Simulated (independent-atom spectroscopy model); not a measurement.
**X-ray fluorescence of SrFeO₂**

Material: SrFeO₂, density 5.264 g/cm³ (from a cell in the Crystallography Open Database). Calculated with the Sherman equation for a thick sample under monochromatic light: primary fluorescence only, ideal detector. Only a fixed set of main lines is modelled (Kα, Kβ; from Sc Lℓ, Lη, Lα, Lβ1-4,6,15, Lγ1-3; from Gd Mα and Mβ, which are rough), and Siegbahn partners within 80 eV are merged at their weighted mean. Lines under 1 keV or 0.3 % are left out.

Conditions: 12 keV photons, incidence 60°, take-off 40° from the surface.

```tsv
energy (keV)	assignment	relative intensity	depth (μm)
1.806	Sr Lα1,2	0.33	0.93
6.400	Fe Kα1,2	100.0	7.1
7.058	Fe Kβ1,3	16.4	8.7
```

The depth is the 1/e sampling depth of each line in this geometry.

No peak is listed for O: its lines are not excited, lie outside the range or fall under the cut.
